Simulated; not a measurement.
Level of theory: DFT PBE, scalar-relativistic, plane waves, PAW. All cells share a 420 eV cutoff and Γ-centred k meshes spaced at most about 0.3 Å⁻¹ (about 0.25 or finer for metals, 2π included). No spin polarisation in the final relaxations.

All energies are static (0 K, no zero-point motion).

Compare these two cells of Zr3O, each relaxed at this level.

A.

```yaml
crystal:
  lattice:
    - [-1.64295, 2.31380, 4.74967]
    - [1.64295, -2.31380, 4.74967]
    - [1.64295, 2.31380, -4.74967]
  atoms:
    - { symbol: Zr, position: [0.66251, 0.16251, 0.50000] }
    - { symbol: Zr, position: [0.33749, 0.83749, 0.50000] }
    - { symbol: Zr, position: [0.00000, 0.50000, 0.50000] }
    - { symbol: O, position: [0.50000, 0.50000, 0.00000] }
```

B.

```yaml
crystal:
  lattice:
    - [6.14193, 0.00000, 0.00000]
    - [-3.07097, 5.31907, 0.00000]
    - [0.00000, 0.00000, 2.84448]
  atoms:
    - { symbol: Zr, position: [0.17189, 0.82811, 0.50000] }
    - { symbol: Zr, position: [0.17189, 0.34378, 0.50000] }
    - { symbol: Zr, position: [0.65622, 0.82811, 0.50000] }
    - { symbol: O, position: [0.00000, 0.00000, 0.00000] }
```

Question: Which form is favoured at zero pressure, and by what margin per atom?

Answer: A is lower, by 1.05 eV/atom. A has space group Immm (No. 71), 18.1 Å³/atom and no gap on its mesh; B has space group P-6m2 (No. 187), 23.2 Å³/atom and no gap. The denser one is the lower, and pressure would at first widen the difference. In A, Zr on a site of symmetry mm2 has 2 O at 2.25 Å and 12 Zr at 3.09–3.29 Å; Zr on a site of symmetry mmm has 2 O at 2.31 Å and 12 Zr at 3.21–3.29 Å; O is surrounded by 6 Zr at 2.25–2.31 Å. In B, around Zr lie 2 O at 2.32 Å, 4 Zr at 2.84–2.97 Å and 2 Zr at 3.17 Å; O has 6 Zr at 2.32 Å and 2 O at 2.84 Å. Both come from invented guesses. A third cell relaxed alike, in P6_322 (a cell as deposited in COD), lies 60 meV/atom below the lower of the two.

Cells relaxed within their symmetry can be saddle points.

Timing: 3 of the runs behind this (PBE cell relaxation; inputs of 4 to 8 atoms) took 3.7 to 8.6 min of wall time each, on one thread of Arm Neoverse V2. Launch command: `dft run input.yaml --threads 1 --pin off --max-ram 2560MiB --backend cpu --events-out ev --progress --plain --runs-dir out`. The hosts were shared with other jobs. The program was a development build.
